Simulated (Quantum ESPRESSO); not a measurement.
# Ag3Pt4 in Quantum ESPRESSO: work function with RPBE

Aim: the work function of Ag3Pt4 with RPBE.

All numbers are computed with Quantum ESPRESSO 7.5; they aren't measurements. Logs are shortened: lines on timing, memory, paths and dates and some standing lists are left out, and cuts for length are marked.

## Step 1: Starting point

The cell holds a slab with vacuum, 7 atoms: a = 2.795 Å, b = 2.795 Å, c = 29.239 Å, α = 90.00°, β = 90.00°, γ = 120.00°.

## Step 2: Work function, RPBE

Input file pw.in:

```
&CONTROL
  calculation = 'scf'
  prefix = 'pwscf'
  outdir = './tmp'
  pseudo_dir = './pseudo'
  tprnfor = .true.
  disk_io = 'low'
/
&SYSTEM
  ibrav = 0
  celldm(1) = 8
  nat = 7
  ntyp = 2
  ecutwfc = 50
  ecutrho = 250
  nbnd = 77
  input_dft = 'rpbe'
  occupations = 'smearing'
  smearing = 'gaussian'
  degauss = 0.01469973
/
&ELECTRONS
  conv_thr = 7d-09
  electron_maxstep = 150
  mixing_beta = 0.3
  mixing_mode = 'local-TF'
  tqr = .true.
/
ATOMIC_SPECIES
Pt   195.0840 pt_pbe_v1.4.uspp.F.UPF
Ag   107.8682 ag_pbe_v1.4.uspp.F.UPF
CELL_PARAMETERS alat
  0.6603047370359   0.0000000000000   0.0000000000000
 -0.3301523685355   0.5718406765225   0.0000000000000
  0.0000000000000   0.0000000000000   6.9068295923508
ATOMIC_POSITIONS crystal
Pt     0.3333333333    0.6666666667    0.2565023819
Ag     0.6666666667    0.3333333333    0.3376682546
Pt     0.0000000000    0.0000000000    0.4188341273
Ag     0.3333333333    0.6666666667    0.5000000000
Pt     0.6666666667    0.3333333333    0.5811658727
Ag     0.0000000000    0.0000000000    0.6623317454
Pt     0.3333333333    0.6666666667    0.7434976181
K_POINTS automatic
11 11 1 0 0 0
```

Input file pp_density.in:

```
&INPUTPP
  prefix = 'pwscf'
  outdir = './tmp'
  filplot = 'density.dat'
  plot_num = 0
/
&PLOT
  nfile = 1
  filepp(1) = 'density.dat'
  iflag = 3
  output_format = 6
  fileout = 'density.cube'
/
```

Input file pp_potential.in:

```
&INPUTPP
  prefix = 'pwscf'
  outdir = './tmp'
  filplot = 'potential.dat'
  plot_num = 11
/
&PLOT
  nfile = 1
  filepp(1) = 'potential.dat'
  iflag = 3
  output_format = 6
  fileout = 'potential.cube'
/
```

Potentials or basis: GBRV 1.5 PBE.

Command:

```bash
$ OMP_NUM_THREADS=1 mpirun -n 2 pw.x -nk 2 -in pw.in > pw.out
$ OMP_NUM_THREADS=1 mpirun -n 1 pp.x -in pp_density.in > pp_density.out
$ OMP_NUM_THREADS=1 mpirun -n 1 pp.x -in pp_potential.in > pp_potential.out
```

pw.out:

```text
This program is part of the open-source Quantum ESPRESSO suite
     for quantum simulation of materials; please cite
         "P. Giannozzi et al., J. Phys.:Condens. Matter 21 395502 (2009);
         "P. Giannozzi et al., J. Phys.:Condens. Matter 29 465901 (2017);
         "P. Giannozzi et al., J. Chem. Phys. 152 154105 (2020);
     in publications or presentations arising from this work. More details at

     IMPORTANT: XC functional enforced from input :
     Exchange-correlation= RPBE
                           (   1   4  44   4   0   0   0)
     Any further DFT definition will be discarded
     Please, verify this is what you really want

     Message from routine setup:
     using ibrav=0 with symmetry is DISCOURAGED, use correct ibrav instead

     K-points division:     npool     =       2
     Subspace diagonalization in iterative solution of the eigenvalue problem:
     a serial algorithm will be used

     G-vector sticks info
     --------------------
     sticks:   dense  smooth     PW     G-vecs:    dense   smooth      PW
     Sum         475     379    121                88941    63723   10937

     Using Slab Decomposition

     bravais-lattice index     =            0
     lattice parameter (alat)  =       8.0000  a.u.
     unit-cell volume          =    1335.2671 (a.u.)^3
     number of atoms/cell      =            7
     number of atomic types    =            2
     number of electrons       =       121.00
     number of Kohn-Sham states=           77
     kinetic-energy cutoff     =      50.0000  Ry
     charge density cutoff     =     250.0000  Ry
     scf convergence threshold =      7.0E-09
     mixing beta               =       0.3000
     number of iterations used =            8  local-TF  mixing
     Exchange-correlation= RPBE
                           (   1   4  44   4   0   0   0)

     celldm(1)=   8.000000  celldm(2)=   0.000000  celldm(3)=   0.000000
     celldm(4)=   0.000000  celldm(5)=   0.000000  celldm(6)=   0.000000

     crystal axes: (cart. coord. in units of alat)
               a(1) = (   0.660305   0.000000   0.000000 )
               a(2) = (  -0.330152   0.571841   0.000000 )
               a(3) = (   0.000000   0.000000   6.906830 )

     reciprocal axes: (cart. coord. in units 2 pi/alat)
               b(1) = (  1.514452  0.874369 -0.000000 )
               b(2) = (  0.000000  1.748739  0.000000 )
               b(3) = (  0.000000 -0.000000  0.144784 )

     PseudoPot. # 1 for Pt read from file:
     pt_pbe_v1.4.uspp.F.UPF
     Pseudo is Ultrasoft + core correction, Zval = 16.0
     Generated by new atomic code, or converted to UPF format
     Using radial grid of  985 points,  6 beta functions with:
                l(1) =   0
                l(2) =   0
                l(3) =   1
                l(4) =   1
                l(5) =   2
                l(6) =   2
     Q(r) pseudized with  8 coefficients,  rinner =    1.300   1.300   1.300
                                                       1.300   1.300

     PseudoPot. # 2 for Ag read from file:
     ag_pbe_v1.4.uspp.F.UPF
     Pseudo is Ultrasoft + core correction, Zval = 19.0
     Generated by new atomic code, or converted to UPF format
     Using radial grid of  887 points,  6 beta functions with:
                l(1) =   0
                l(2) =   0
                l(3) =   1
                l(4) =   1
                l(5) =   2
                l(6) =   2
     Q(r) pseudized with  6 coefficients,  rinner =    1.300   1.300   1.300
                                                       1.300   1.300

     atomic species   valence    mass     pseudopotential
     Pt               16.00   195.08400     Pt( 1.00)
     Ag               19.00   107.86820     Ag( 1.00)

     12 Sym. Ops., with inversion, found ( 6 have fractional translation)

   Cartesian axes

     site n.     atom                  positions (alat units)
         1        Pt     tau(   1) = (  -0.0000000   0.3812271   1.7716182  )
         2        Ag     tau(   2) = (   0.3301524   0.1906136   2.3322171  )
         3        Pt     tau(   3) = (   0.0000000   0.0000000   2.8928159  )
         4        Ag     tau(   4) = (  -0.0000000   0.3812271   3.4534148  )
         5        Pt     tau(   5) = (   0.3301524   0.1906136   4.0140136  )
         6        Ag     tau(   6) = (   0.0000000   0.0000000   4.5746125  )
         7        Pt     tau(   7) = (  -0.0000000   0.3812271   5.1352114  )

     number of k points=    16  Gaussian smearing, width (Ry)=  0.0147
                       cart. coord. in units 2pi/alat
        k(    1) = (   0.0000000   0.0000000   0.0000000), wk =   0.0165289
        k(    2) = (   0.0000000   0.1589763   0.0000000), wk =   0.0991736
        k(    3) = (   0.0000000   0.3179525   0.0000000), wk =   0.0991736
        k(    4) = (   0.0000000   0.4769288   0.0000000), wk =   0.0991736
        k(    5) = (   0.0000000   0.6359050   0.0000000), wk =   0.0991736
        k(    6) = (   0.0000000   0.7948813   0.0000000), wk =   0.0991736
[... 8 lines left out ...]
        k(   15) = (   0.4130324   0.7153932   0.0000000), wk =   0.0991736
        k(   16) = (   0.4130324   0.8743694   0.0000000), wk =   0.0991736

     Dense  grid:    88941 G-vectors     FFT dimensions: (  27,  27, 288)

     Smooth grid:    63723 G-vectors     FFT dimensions: (  24,  24, 250)
     Real space treatment of Q(r)

     Check: negative core charge=   -0.000001

     Initializing real-space augmentation for DENSE grid
     Message from routine real_space_q:
     integrated real space q too different from target q
     Largest difference:   0.000065 for atom type # 2

     Initial potential from superposition of free atoms

     starting charge     117.4998, renormalised to     121.0000

     negative rho (up, down):  7.596E-01 0.000E+00
     Starting wfcs are   87 randomized atomic wfcs

     Self-consistent Calculation

     iteration #  1     ecut=    50.00 Ry     beta= 0.30
     Davidson diagonalization with overlap
     ethr =  1.00E-02,  avg # of iterations =  6.6

     negative rho (up, down):  7.356E-01 0.000E+00

     total energy              =   -1730.18139073 Ry
     estimated scf accuracy    <      61.56817313 Ry

     iteration #  2     ecut=    50.00 Ry     beta= 0.30
     Davidson diagonalization with overlap
     ethr =  1.00E-02,  avg # of iterations =  1.0

     negative rho (up, down):  7.158E-01 0.000E+00

     total energy              =   -1730.07524974 Ry
     estimated scf accuracy    <       6.15898386 Ry

     iteration #  3     ecut=    50.00 Ry     beta= 0.30
     Davidson diagonalization with overlap
     ethr =  5.09E-03,  avg # of iterations =  1.1

     negative rho (up, down):  6.988E-01 0.000E+00

     total energy              =   -1729.97644445 Ry
     estimated scf accuracy    <       0.99430524 Ry

     iteration #  4     ecut=    50.00 Ry     beta= 0.30
     Davidson diagonalization with overlap
     ethr =  8.22E-04,  avg # of iterations =  4.6
[... 100 lines left out ...]
     negative rho (up, down):  7.041E-01 0.000E+00

     total energy              =   -1730.00867837 Ry
     estimated scf accuracy    <       0.00000009 Ry

     iteration # 16     ecut=    50.00 Ry     beta= 0.30
     Davidson diagonalization with overlap
     ethr =  7.84E-11,  avg # of iterations =  1.9

     negative rho (up, down):  7.041E-01 0.000E+00

     total energy              =   -1730.00867800 Ry
     estimated scf accuracy    <       0.00000003 Ry

     iteration # 17     ecut=    50.00 Ry     beta= 0.30
     Davidson diagonalization with overlap
     ethr =  2.08E-11,  avg # of iterations =  2.0

     negative rho (up, down):  7.041E-01 0.000E+00

     End of self-consistent calculation

          k = 0.0000 0.0000 0.0000 (  7895 PWs)   bands (ev):

   -82.9780 -82.8224 -82.8224 -46.4417 -46.3886 -46.3886 -46.2879 -46.2879
   -46.2350 -46.2350 -46.2350 -46.2350 -43.4029 -43.4029 -43.4029 -43.4029
   -43.3356 -43.3327 -43.2236 -43.2236 -43.2236 -43.2236 -42.9081 -42.9081
     0.2761   0.7212   1.4074   1.5720   2.3687   2.5395   2.5508   4.2708
     4.2708   4.4233   4.4233   4.4293   4.4293   4.4913   4.6867   4.7358
     5.1391   5.1391   5.3557   5.3557   5.5093   5.5093   5.5700   5.9610
     5.9610   6.1208   6.1208   6.2221   6.2893   6.2893   6.3312   6.3312
     7.2761   8.0275   8.0275   8.1779   8.1779   8.4885   8.4885   8.4953
     8.4953   9.0041   9.3077  13.5180  14.0217  14.2314  15.3480  15.9369
    17.4220  18.0580  19.6976  20.8162  22.8336

          k = 0.0000 0.1590 0.0000 (  7885 PWs)   bands (ev):

   -82.9765 -82.8210 -82.8210 -46.4398 -46.4032 -46.3923 -46.2860 -46.2860
   -46.2496 -46.2496 -46.2387 -46.2387 -43.4292 -43.4292 -43.4094 -43.4094
   -43.3322 -43.3296 -43.2499 -43.2499 -43.2301 -43.2301 -42.9049 -42.9049
     0.5514   0.9936   1.6849   1.8553   2.5765   2.7512   2.7585   4.1643
     4.2872   4.3206   4.4061   4.4953   4.5589   4.5653   4.7104   4.8002
     4.9647   5.0189   5.0995   5.1737   5.3798   5.4853   5.7939   5.8734
     6.0000   6.0757   6.1578   6.2676   6.2942   6.4420   6.4754   6.5298
     6.8971   7.7634   7.7769   7.9932   8.1447   8.2002   8.4469   8.4544
     8.7575   9.8536  10.2854  13.6977  14.2240  14.3488  15.5619  16.0969
    17.6432  18.2413  19.9577  20.9768  23.0218

          k = 0.0000 0.3180 0.0000 (  7908 PWs)   bands (ev):

   -82.9725 -82.8170 -82.8170 -46.4423 -46.4347 -46.4020 -46.2888 -46.2888
   -46.2809 -46.2809 -46.2484 -46.2484 -43.4994 -43.4992 -43.4268 -43.4267
   -43.3234 -43.3216 -43.3197 -43.3197 -43.2474 -43.2474 -42.8962 -42.8962
     1.3027   1.7133   2.3913   2.5577   3.0190   3.2046   3.2435   3.9945
     4.0900   4.1593   4.2902   4.4861   4.5102   4.7022   4.7796   4.9318
     4.9329   4.9438   5.0480   5.1868   5.3598   5.4056   5.5517   5.6625
     5.7932   5.8411   6.3115   6.6173   6.7304   6.8270   6.8302   6.9622
     6.9750   7.1410   7.1949   7.8900   8.0582   8.3400   8.3523   8.6276
     9.6046  10.9348  11.7924  14.1894  14.7934  14.8442  16.1995  16.5959
    18.2781  18.7746  20.6729  21.3463  22.6590
[... 146 lines left out ...]
   -82.9582 -82.8026 -82.8026 -46.5379 -46.4821 -46.4164 -46.3844 -46.3844
   -46.3285 -46.3285 -46.2626 -46.2626 -43.6694 -43.6687 -43.5697 -43.5695
   -43.4891 -43.4891 -43.3899 -43.3899 -43.2916 -43.2915 -42.8651 -42.8651
     3.1621   3.4042   3.4730   3.5494   3.6848   3.7506   3.8280   3.8823
     3.9509   4.1043   4.1972   4.2187   4.3885   4.4777   4.6253   5.0390
     5.2621   5.4698   5.6608   5.8987   5.9575   5.9612   6.2371   6.2470
     6.5000   6.6309   6.8644   6.8705   6.9657   7.0869   7.1726   7.7468
     7.8104   8.0463   8.2146  11.1766  11.3955  11.7037  12.6860  13.3386
    14.3732  14.9084  15.0782  15.5893  15.6988  15.8287  16.5102  16.6001
    17.3463  17.8175  18.4567  18.6107  18.9416

          k = 0.4130 0.8744 0.0000 (  8020 PWs)   bands (ev):

   -82.9572 -82.8016 -82.8016 -46.5334 -46.4984 -46.4151 -46.3799 -46.3799
   -46.3449 -46.3449 -46.2614 -46.2614 -43.6613 -43.6607 -43.5989 -43.5986
   -43.4811 -43.4811 -43.4189 -43.4189 -43.2896 -43.2894 -42.8630 -42.8630
     3.2401   3.4941   3.5689   3.6523   3.6704   3.7821   3.8880   3.9225
     3.9919   4.0234   4.1033   4.1865   4.2772   4.5230   4.6184   5.1513
     5.3786   5.6043   5.7714   5.9894   6.0197   6.0247   6.3710   6.3836
     6.5510   6.5714   6.7648   6.7915   6.9829   7.1285   7.1567   7.7722
     7.9292   8.0636   8.0803  12.6649  12.7821  12.9243  13.4563  13.7947
    13.9070  14.5338  14.7064  15.2571  15.3613  15.5709  16.0558  16.5215
    16.6553  17.6157  17.6820  18.0818  18.6755

     the Fermi energy is     8.6695 ev

!    total energy              =   -1730.00867756 Ry
     estimated scf accuracy    <          2.1E-09 Ry
     smearing contrib. (-TS)   =      -0.00757722 Ry
     internal energy E=F+TS    =   -1730.00110034 Ry

     The total energy is F=E-TS. E is the sum of the following terms:
     one-electron contribution =  -14219.92575994 Ry
     hartree contribution      =    7149.45887352 Ry
     xc contribution           =    -315.02020499 Ry
     ewald contribution        =    5655.48599107 Ry

     convergence has been achieved in  17 iterations

     negative rho (up, down):  7.041E-01 0.000E+00

     Forces acting on atoms (cartesian axes, Ry/au):

     atom    1 type  1   force =     0.00000000   -0.00000000   -0.01014872
     atom    2 type  2   force =     0.00000000    0.00000000   -0.00320093
     atom    3 type  1   force =    -0.00000000    0.00000000    0.00131636
     atom    4 type  2   force =     0.00000000    0.00000000    0.00000000
     atom    5 type  1   force =     0.00000000   -0.00000000   -0.00131636
     atom    6 type  2   force =     0.00000000   -0.00000000    0.00320093
     atom    7 type  1   force =     0.00000000    0.00000000    0.01014872

     Total force =     0.015164     Total SCF correction =     0.000233

=------------------------------------------------------------------------------=
   JOB DONE.
=------------------------------------------------------------------------------=
```

Run time: 2.4 min. Hardware: 2 MPI ranks of Arm Neoverse V2, shared host; peak memory 0.64 GiB.

Results:

* Free energy: -23537.9672 eV
* Largest force: 0.261 eV/Å
* Band gap on the k mesh: none (metal or under the smearing width)
* Work function of the upper face: 5.64 eV
* Work function of the lower face: 5.64 eV

Forces in eV/Å, atoms in the order of the input:
```
Pt   0.000  0.000 -0.261
Ag   0.000  0.000 -0.082
Pt   0.000  0.000  0.034
Ag   0.000  0.000  0.000
Pt   0.000  0.000 -0.034
Ag   0.000  0.000  0.082
Pt   0.000  0.000  0.261
```

Caveat: the potentials were made for another functional, which shifts forces and pressure; real space augmentation costs some meV and hundredths of eV per Å.
